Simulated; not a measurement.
## TlCl under strain

The calculation used an electronic-structure code, DFT PBE, scalar-relativistic, plane waves, PAW. Run with 420 eV cutoff, 6×6×4 k-mesh, Gaussian smearing of 0.02 eV, no spin polarisation.

Starting point, cell and atoms relaxed:

```yaml
crystal:
  lattice:
    - [3.26448, 3.26448, 0.00000]
    - [-3.26448, 3.26448, 0.00000]
    - [0.00000, 0.00000, 6.52896]
  atoms:
    - { symbol: Tl, position: [0.00000, 0.00000, 0.00000] }
    - { symbol: Tl, position: [0.50000, 0.50000, 0.50000] }
    - { symbol: Cl, position: [0.50000, 0.50000, 0.00000] }
    - { symbol: Cl, position: [0.00000, 0.00000, 0.50000] }
```

Deformation: biaxial strain in the a-b plane, with the length and tilt of c and the atoms relaxed, all within the symmetry that the strain leaves. Energies are extrapolated to zero smearing. Gaps are Kohn–Sham gaps over the whole zone.

Spin-orbit coupling is left out, which matters for the bands and energies of heavy elements.

| strain (%) | ΔE (meV/atom) | a (Å) | b (Å) | c (Å) | gap (eV) |
| --- | --- | --- | --- | --- | --- |
| -3.0 | 9.5 | 4.478 | 4.478 | 6.645 | 2.39 |
| -2.0 | 4.1 | 4.524 | 4.524 | 6.607 | 2.45 |
| -1.0 | 1.0 | 4.571 | 4.571 | 6.568 | 2.51 |
| +0.0 | 0.0 | 4.617 | 4.617 | 6.529 | 2.55 |
| +1.0 | 0.8 | 4.663 | 4.663 | 6.506 | 2.60 |
| +2.0 | 3.1 | 4.709 | 4.709 | 6.476 | 2.64 |
| +3.0 | 6.8 | 4.755 | 4.755 | 6.447 | 2.67 |

What stiffness (1/V) d²E/dε² at zero strain does a cubic fit over all points give?

A cubic fit gives (1/V) d²E/dε² = 84 GPa at zero strain (twice the biaxial modulus).

How does the free axis c answer a small strain?

Between the innermost points its strain is -0.48 times the applied one.

How fast does the gap move with strain on either side?

47 meV per percent on the compressed side and 47 meV per percent on the stretched side.

This rock-salt form isn't the usual stable structure of the compound.

Cost: 14 of the runs behind this (inputs of 4 atoms) needed 3.7 to 11 s of wall time each (median 4.8 s), on one thread (processor not recorded). Among them: PBE single point, 3.7 s; PBE cell relaxation (6 runs), 3.7 to 7.2 s each. The times give a sense of scale, and aren't a controlled comparison. The program was a development build.
